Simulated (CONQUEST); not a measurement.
# ZnSiAs2 (P1) in CONQUEST: convergence with scf tolerance

Aim: find how far scf tolerance must go before the results for ZnSiAs2 settle, at PBE. This setting moves, with any that are tied to it; all else stays.

All numbers are computed with CONQUEST 1.3; they aren't measurements. Logs are shortened: lines on timing, memory, paths and dates and some standing lists are left out, and cuts for length are marked.

## (1) The cell of the first run

The typed cell holds 16 atoms: a = 5.607 Å, b = 5.607 Å, c = 10.939 Å, α = 90.00°, β = 90.00°, γ = 90.00°.

The cell is a database's computed one.

The cell isn't the ideal one: atoms moved at random.

## (2) With scf tolerance 0.01

File Conquest_input:

```
IO.Title ZnSiAs2
IO.Coordinates coords.dat
IO.FractionalAtomicCoords T
IO.Iprint 2
IO.Iprint_init 1
General.NumberOfSpecies 3
General.PseudopotentialType hamann
AtomMove.TypeOfRun static
AtomMove.FullStress T
Grid.GridCutoff 120
DM.SolutionMethod diagon
Diag.MPMesh T
Diag.GammaCentred T
Diag.MPMeshX 3
Diag.MPMeshY 3
Diag.MPMeshZ 2
Diag.kT 0.00183747
minE.SCTolerance 0.01
SC.MaxIters 100
IO.AtomChargeOutput T
%block ChemicalSpeciesLabel
1 74.920 As
2 65.390 Zn
3 28.090 Si
%endblock
```

File coords.dat:

```
   10.5956242341     0.0000000000     0.0000000000
    0.0000000000    10.5956242341     0.0000000000
    0.0000000000     0.0000000000    20.6711095180
16
  0.2597860000   0.2412230000   0.1206320000 1 T T T
  0.7597860000   0.7412230000   0.6206320000 1 T T T
  0.2496565000   0.7405895000   0.8770025000 1 T T T
  0.7496565000   0.2405895000   0.3770025000 1 T T T
  0.2526390000   0.7741550000   0.3712530000 1 T T T
  0.7526390000   0.2741550000   0.8712530000 1 T T T
  0.2404565000   0.2492525000   0.6254765000 1 T T T
  0.7404565000   0.7492525000   0.1254765000 1 T T T
  0.4842340000   0.9912070000   0.7465010000 2 T T T
  0.9842340000   0.4912070000   0.2465010000 2 T T T
  0.0123830000   0.0028350000   0.0006980000 2 T T T
  0.5123830000   0.5028350000   0.5006980000 2 T T T
  0.4971255000   0.9963415000   0.2486995000 3 T T T
  0.9971255000   0.4963415000   0.7486995000 3 T T T
  0.0010815000   0.9979705000   0.4973045000 3 T T T
  0.5010815000   0.4979705000   0.9973045000 3 T T T
```

Potentials or basis: PseudoDojo NC PBE, SZP, grid cutoff 120 Ha.

The run is started by

```
$ OMP_NUM_THREADS=1 Conquest
```

Log:

```text
Simulation cell dimensions:    10.5956 a0 x    10.5956 a0 x    20.6711 a0

      Atomic coordinates (a0)
         Atom         X         Y         Z  Species
            1    2.7526    2.5559    2.4936        1
            2    8.0504    7.8537   12.8292        1
            3    2.6453    7.8470   18.1286        1
            4    7.9431    2.5492    7.7931        1
            5    2.6769    8.2027    7.6742        1
            6    7.9747    2.9048   18.0098        1
[... 8 lines left out ...]
           15    0.0115   10.5741   10.2798        3
           16    5.3093    5.2763   20.6154        3

         Monkhorst-Pack mesh:   3 x   3 x   2 gamma-centred
        This calculation includes non-local pseudopotentials,
         with a maximum core radius of      7.12043063

    Job title: ZnSiAs2
    Job to be run: static calculation

[... 5 lines left out ...]
      Using Fermi-Dirac smearing

    Integration grid size:     60 x   60 x  108

    Integration grid spacing:  0.177 a0 x 0.177 a0 x 0.191 a0

    Number of species:  3
    --------------------------------------------------------
    |   #  mass (au)  Charge (e)  SF Rad (a0)  NSF  Label  |
    --------------------------------------------------------
    |   1     74.920      15.000        7.273   14  As     |
    |   2     65.390      20.000        6.508   13  Zn     |
    |   3     28.090       4.000        7.465    9  Si     |
    --------------------------------------------------------
          SCF tolerance:                 0.01000000
          SCF iterations:               100

    The functional used will be GGA PBE96

           radial cut-off to be used is taken to be max PAO cut-off radius for this species:    6.962356

           greatest ang. mom. for making density from PAOs:  2

           radial cut-off to be used is taken to be max PAO cut-off radius for this species:    6.252882

           greatest ang. mom. for making density from PAOs:  2

           radial cut-off to be used is taken to be max PAO cut-off radius for this species:    7.120431

           greatest ang. mom. for making density from PAOs:  2
    Minimum blocs/proc is     6075. Maximum blocs/proc is     6075
    set_atom_dens: In set_atomic_density, electrons :     216.000000000000
 matrix_size & matrix_size_padH =          200         200

    Screened ion int: energy:   -1383.921466932886 Ha

    new_SC_potl: Starting.  Tolerance:  0.10000E-01

    PulayMixSC: Starting Pulay mixing, A_up =  0.500 A_dn =  0.500
    PulayMixSC: Spin non-polarised calculation.
          Harris-Foulkes Energy            :     -1701.457772684218526 Ha
          (TS=0 as O(N) or entropic contribution is negligible)
          DFT Total Energy                 :     -1701.319943223620612 Ha
          Total number of electrons        :       215.999999999995850
    PulayMixSC: Pulay iteration     1 residual:              0.86806E-03
    PulayMixSC: reached SCF residual of  0.86806E-03 after      1 iterations
      | Number of electrons      =       216.000000
      |* band energy as 2Tr[K.H] =      -267.624532432395654 Ha
      |  screened ion-ion energy =     -1383.921466932886233 Ha
      |  Ha correction           =        -0.199740567653027 Ha
      |  XC correction           =       -49.911773318936625 Ha
      |* Harris-Foulkes energy   =     -1701.457772684218526 Ha
      |* DFT total energy        =     -1701.319943223620612 Ha
      |  estimated accuracy      =        -0.137829460597914 Ha

    force: Forces on atoms (Ha/a0)
    force:  Atom   X              Y              Z
    force:     1   0.0926837634   0.0162658877   0.0064273274
    force:     2   0.0926837634   0.0162658877   0.0064273274
    force:     3  -0.0005708543  -0.0885220384  -0.0106995723
    force:     4  -0.0005708543  -0.0885220384  -0.0106995723
    force:     5  -0.0058565604   0.0639979719   0.0106997115
    force:     6  -0.0058565604   0.0639979719   0.0106997115
[... 8 lines left out ...]
    force:    15  -0.0020422844  -0.0003854645   0.0141313339
    force:    16  -0.0020422844  -0.0003854645   0.0141313339

    force: Maximum force :        0.09268376(Ha/a0) on atom         2 in x direction
    force: Force Residual:        0.06398423 Ha/a0
    force: Total stress:         11.07185440     0.19490437     1.21179562 GPa
                             0.19490437    10.86918075     0.60776621
                             1.21179562     0.60776621    12.48017071
    force: Average pressure:    -11.47373528 GPa

    force: Finished force
    get_E_and_F: Change in energy during last step of electronic optimisation: -0.17015E+04

    BIBLIOGRAPHY: Please consider citing the following references in the conquest.bib file

    CONQUEST:         Bowler2002pt, Miyazaki2004, Nakata2020
    Basis:            Bowler2019
    DM:               Bowler:2006xr
    Pseudopotentials: Hamann2013, Bowler2019
    XC functional:    Perdew1996
```

Wall time 61 s (1 thread of AMD EPYC 7B13 (Zen 3), shared host); peak memory 2 GiB.

Results:

| Item | Value |
| --- | --- |
| Free energy | -46299.0246 eV |
| Band gap on the k mesh | 1.31 eV |
| Mulliken charges | As -0.40, -0.41, -0.39; Zn +0.67; Si +0.13, +0.15 e |

## (3) With scf tolerance 0.001

Changes to Conquest_input since step 2:

```diff
@@ -17,3 +17,3 @@
 Diag.kT 0.00183747
-minE.SCTolerance 0.01
+minE.SCTolerance 0.001
 SC.MaxIters 100
```

coords.dat is that of step 2.

Potentials or basis: PseudoDojo NC PBE, SZP, grid cutoff 120 Ha.

The run is started by

```
$ OMP_NUM_THREADS=1 Conquest
```

Wall time 62 s (1 thread of AMD EPYC 7B13 (Zen 3), shared host); peak memory 2 GiB.

Results:

- Free energy: -46299.0246 eV
- Band gap on the k mesh: 1.31 eV
- Mulliken charges: As -0.40, -0.41, -0.39; Zn +0.67; Si +0.13, +0.15 e

## (4) With scf tolerance 0.0001

Changes to Conquest_input since step 3:

```diff
@@ -17,3 +17,3 @@
 Diag.kT 0.00183747
-minE.SCTolerance 0.001
+minE.SCTolerance 0.0001
 SC.MaxIters 100
```

coords.dat is that of step 3.

The run is started by

```
$ OMP_NUM_THREADS=1 Conquest
```

Run time: 75 s. Hardware: 1 thread of AMD EPYC 7B13 (Zen 3), shared host; peak memory 2 GiB.

It converged, with:

```yaml
Free_energy: -46296.9933 eV
Pressure: 7.5 GPa
Band_gap_on_the_k_mesh: 1.27 eV
Mulliken_charges: As -0.21, -0.17, -0.19; Zn +0.34; Si +0.05 e
```

## (5) With scf tolerance 1e-05

Changes to Conquest_input since step 4:

```diff
@@ -17,3 +17,3 @@
 Diag.kT 0.00183747
-minE.SCTolerance 0.0001
+minE.SCTolerance 1e-05
 SC.MaxIters 100
```

coords.dat is that of step 4.

The run is started by

```
$ OMP_NUM_THREADS=1 Conquest
```

Wall time 81 s (1 thread of AMD EPYC 7B13 (Zen 3), shared host); peak memory 2 GiB.

Results (log left out):

* Free energy: -46296.9873 eV
* Pressure: 7.3 GPa
* Largest force: 2.096 eV/Å
* Band gap on the k mesh: 1.27 eV
* Mulliken charges: As -0.20, -0.17, -0.18; Zn +0.35; Si +0.02, +0.03 e

## (6) With scf tolerance 1e-06

Changes to Conquest_input since step 5:

```diff
@@ -17,3 +17,3 @@
 Diag.kT 0.00183747
-minE.SCTolerance 1e-05
+minE.SCTolerance 1e-06
 SC.MaxIters 100
```

coords.dat is that of step 5.

Potentials or basis: PseudoDojo NC PBE, SZP, grid cutoff 120 Ha.

The run is started by

```
$ OMP_NUM_THREADS=1 Conquest
```

Run time: 89 s. Hardware: 1 thread of AMD EPYC 7B13 (Zen 3), shared host; peak memory 2 GiB.

Results (log left out):

```yaml
Free_energy: -46296.9872 eV
Pressure: 7.2 GPa
Largest_force: 2.067 eV/Å
Band_gap_on_the_k_mesh: 1.26 eV
Mulliken_charges: As -0.20, -0.17, -0.18; Zn +0.35; Si +0.02, +0.03 e
```

## (7) With scf tolerance 1e-07

Changes to Conquest_input since step 6:

```diff
@@ -17,3 +17,3 @@
 Diag.kT 0.00183747
-minE.SCTolerance 1e-06
+minE.SCTolerance 1e-07
 SC.MaxIters 100
```

coords.dat is that of step 6.

The run is started by

```
$ OMP_NUM_THREADS=1 Conquest
```

Run time: 1.7 min. Hardware: 1 thread of AMD EPYC 7B13 (Zen 3), shared host; peak memory 2 GiB.

The run converged. Its results:

```yaml
Free_energy: -46296.9872 eV
Pressure: 7.2 GPa
Largest_force: 2.067 eV/Å
Band_gap_on_the_k_mesh: 1.26 eV
Mulliken_charges: As -0.20, -0.17, -0.18; Zn +0.35; Si +0.02, +0.03 e
```

## (8) With scf tolerance 1e-08

Changes to Conquest_input since step 7:

```diff
@@ -17,3 +17,3 @@
 Diag.kT 0.00183747
-minE.SCTolerance 1e-07
+minE.SCTolerance 1e-08
 SC.MaxIters 100
```

coords.dat is that of step 7.

The run is started by

```
$ OMP_NUM_THREADS=1 Conquest
```

Run time: 1.8 min. Hardware: 1 thread of AMD EPYC 7B13 (Zen 3), shared host; peak memory 2 GiB.

It converged, with:

```
Free energy            : -46296.9872 eV
Pressure               : 7.2 GPa
Largest force          : 2.066 eV/Å
Band gap on the k mesh : 1.26 eV
Mulliken charges       : As -0.20, -0.17, -0.18; Zn +0.35; Si +0.02, +0.03 e
```

## (9) With scf tolerance 1e-09

Changes to Conquest_input since step 8:

```diff
@@ -17,3 +17,3 @@
 Diag.kT 0.00183747
-minE.SCTolerance 1e-08
+minE.SCTolerance 1e-09
 SC.MaxIters 100
```

coords.dat is that of step 8.

Potentials or basis: PseudoDojo NC PBE, SZP, grid cutoff 120 Ha.

The run is started by

```
$ OMP_NUM_THREADS=1 Conquest
```

Wall time 2 min (1 thread of AMD EPYC 7B13 (Zen 3), shared host); peak memory 2 GiB.

Results (log left out):

- Free energy: -46296.9872 eV
- Pressure: 7.2 GPa
- Largest force: 2.066 eV/Å
- Band gap on the k mesh: 1.26 eV
- Mulliken charges: As -0.20, -0.17, -0.18; Zn +0.35; Si +0.02, +0.03 e

## (10) Result

```tsv
scf tolerance	energy less the tightest run, at zero smearing (meV/atom)	gap on the mesh (eV)	SCF cycles	CPU time (s)	peak memory (GiB)
0.01	-127.34	1.310	1	61	2
0.001	-127.34	1.310	1	62	2
0.0001	-0.38	1.273	4	75	2
1e-05	-0.01	1.266	5	81	2
1e-06	0.00	1.264	7	89	2
1e-07	0.00	1.264	9	100	2
1e-08	0.00	1.264	11	110	2
1e-09	0.00	1.264	13	120	2
```

Against the tightest run, the energy stays within 1 meV/atom from 0.0001 on; the gap on the mesh stays within 0.01 eV from 0.0001 on. The tightest run that finished is the yardstick and may itself not be fully converged.

Caveats: the atomic basis is small; an odd mesh through Γ misses points on the zone boundary, where band edges often lie; the basis of atomic orbitals isn't converged, which shifts pressures, moduli and gaps.
